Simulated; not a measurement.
# Ga2S3: a short molecular-dynamics run

What does Ga2S3 do over 40 steps of 1 fs under a Nosé-Hoover thermostat at 2000 K? The cell is a database structure of 10 atoms, taken as it stands, without a relaxation.

Method: DFT PBE, plane waves, PAW, scalar-relativistic, no spin polarisation.

## (1) Starting point

The cell holds 10 atoms (Ga4S6): a = 6.419 Å, b = 6.432 Å, c = 7.047 Å, α = 63.35°, β = 90.00°, γ = 119.93°.

As a file:

```
Ga S
1.0
     0.00000    6.41852    0.00000
     5.57393   -3.20926    0.00000
     3.64729    0.00000   -6.02952
Ga S
4 6
Direct
  0.44447 0.08426 0.87488
  0.63979 0.08426 0.37488
  0.13232 0.40052 0.88441
  0.26820 0.40052 0.38441
  0.08110 0.99000 0.01620
  0.90890 0.99000 0.51620
  0.24530 0.67560 0.50010
  0.43030 0.67560 0.00010
  0.75810 0.34820 0.99160
  0.59010 0.34820 0.49160
```

## (2) Molecular dynamics

File input.yaml:

```yaml
crystal:
  lattice:
    - [-2.9e-07, 6.418523, -1.7e-07]
    - [5.57392814, -3.20926125, 9.0e-08]
    - [3.647287, 0.0, -6.029517]
  atoms:
    - { symbol: Ga, position: [0.44447, 0.08426, 0.87488] }
    - { symbol: Ga, position: [0.63979, 0.08426, 0.37488] }
    - { symbol: Ga, position: [0.13232, 0.40052, 0.88441] }
    - { symbol: Ga, position: [0.2682, 0.40052, 0.38441] }
    - { symbol: S, position: [0.0811, 0.99, 0.0162] }
    - { symbol: S, position: [0.9089, 0.99, 0.5162] }
    - { symbol: S, position: [0.2453, 0.6756, 0.5001] }
    - { symbol: S, position: [0.4303, 0.6756, 0.0001] }
    - { symbol: S, position: [0.7581, 0.3482, 0.9916] }
    - { symbol: S, position: [0.5901, 0.3482, 0.4916] }
kpoints:
  mp_grid: { grid: [3, 3, 3] }
magnetization:
  spin_polarized: false
scf:
  occupations: { method: cold, width: 0.15 }
hamiltonian:
  pseudopotentials: { kind: paw }
  xc: pbe
basis:
  ecutwfc: 420
md:
  timestep: 1.0
  n_steps: 40
  ensemble: nvt_nose_hoover
  temperature: 2000.0
  initial_velocities: maxwell_boltzmann
  seed: 79923
```

Command:

```console
> dft run input.yaml --threads 2 --pin off --max-ram 2560MiB --backend cpu --events-out ev --progress --plain --runs-dir out
```

Q: Predict the outcome of this session. Wanted: temperature, first and last step; temperature, second half; potential energy, second half; largest change of the conserved energy; mean square displacement, second half.

**Answer**, as computed:

| quantity | value |
| --- | --- |
| length | 40 steps of 1 fs |
| temperature, first and last step | 2000 and 901 K |
| temperature, second half | mean 613 K, from 474 to 901 K |
| potential energy, second half | +164 meV/atom from the start |
| largest change of the conserved energy | 0.16 meV/atom |
| mean square displacement, second half | S 0.045, Ga 0.032 Å² |

In words: Against a set 2000 K the second half averages 613 K with a spread of 128 K (in equilibrium 10 atoms would scatter by about 544 K, over a far longer run); 164 meV/atom has gone into potential energy, and a thermostat that acts over some 100 fs has not made it up in 40 fs. The conserved energy strays from its start by at most 0.16 meV/atom, 0.1 % of the mean kinetic energy, which is good for a step of 1 fs. No atom gets farther than 0.38 Å from its start, with the drift of the whole removed, against a typical distance of 2.2 Å between sites at the start. A run of 40 fs with 10 atoms shows the motion but fixes no equilibrium value.

Run time: the run behind this (10 atoms in its input) took 5.5 min of wall time on 2 threads of Arm Neoverse N1, with a peak memory of 0.59 GiB. The host was shared, so the time is rough. The program was a development build.
